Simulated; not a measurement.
Wanted: the native input for a run.

| Item | Value |
| --- | --- |
| Task | relaxation of cell and atoms |
| Functional | PBEsol |
| Potentials or basis | built-in PAW |
| Cutoff | 420 eV (not typed: the program's choice for these potentials) |
| k mesh | 7 × 7 × 4 |
| Occupations | fermi-dirac, width 0.05 eV |
| Spin | collinear spin, ferromagnetic start |
| Starting moments | [7.0, 0.0, 0.0, 0.0, 0.0] μB |

The system is EuCd2Sb2.

```xyz
5
Lattice="4.7439 0.0000 0.0000 -2.3720 4.1084 0.0000 0.0000 0.0000 7.7045" Properties=species:S:1:pos:R:3 pbc="T T T"
Eu    0.0000    0.0000    0.0000
Sb    0.0000    2.7389    1.8921
Sb    2.3720    1.3695    5.8124
Cd    0.0000    2.7389    4.8900
Cd    2.3720    1.3695    2.8145
```

The cell is a database's computed one.

One way to write it, as run:

input.yaml

```yaml
crystal:
  lattice:
    - [4.7439215846, 0.0, 0.0]
    - [-2.3719607923, 4.1083566058, 0.0]
    - [0.0, 0.0, 7.70451817]
  atoms:
    - { symbol: Eu, position: [0.0, 0.0, 0.0], spin: 7.0 }
    - { symbol: Sb, position: [0.3333333333, 0.6666666667, 0.24558791] }
    - { symbol: Sb, position: [0.6666666667, 0.3333333333, 0.75441209] }
    - { symbol: Cd, position: [0.3333333333, 0.6666666667, 0.63469581] }
    - { symbol: Cd, position: [0.6666666667, 0.3333333333, 0.36530419] }
hamiltonian:
  xc: pbesol
  pseudopotentials: { kind: paw }
magnetization:
  spin_polarized: true
kpoints:
  mp_grid: { grid: [7, 7, 4] }
scf:
  occupations: { method: fermi_dirac, width: 0.05 }
output:
  forces: true
  stress: true
  eigenvalues: true
relax:
  f_tol: 0.01
  max_steps: 40
  cell: { stress_tol: 0.05 }
```

Potentials or basis: built-in PAW.

The run is started by

```sh
$ dft run input.yaml --threads 2 --pin off --max-ram 5632MiB --backend cpu --events-out ev --progress --plain --runs-dir out
```

Results of the run:

```yaml
Relaxed_volume: 28.44 Å³/atom
Relaxed_cell: a = 4.699 Å, b = 4.699 Å, c = 7.435 Å, α = 90.00°, β = 90.00°, γ = 120.00°
Space_group_after_relaxing_to_0.05_Å: P-3m1 (No. 164)
Energy_gained_by_relaxing: 12.2 meV/atom
Ionic_steps: 5
Pressure_after_relaxing: 0.0 GPa
Largest_force_after_relaxing: 0.004 eV/Å
Band_gap_on_the_k_mesh: none (metal or under the smearing width)
Net_moment: 6.96 μB per cell
Absolute_moment: 7.12 μB per cell
Site_moments: Eu +6.82; Sb -0.02; Cd +0.00 μB
```

Caveat: the plane-wave basis is chosen anew once the cell has moved, so the energies of steps on either side of that aren't comparable; spin-orbit coupling is left out, which moves the levels of the heavy elements; a cell with one magnetic atom can't hold antiferromagnetic order, which such compounds often take; without U or exact exchange the f levels are misplaced, which can close gaps and shift moments and volumes; the PAW data sets come from PBE, with cores solved anew for the run's functional, which leaves a small shift of forces and pressure.

It took 110 s on 2 threads of Arm Neoverse V1, with other jobs on the host, peak memory 0.7 GiB.
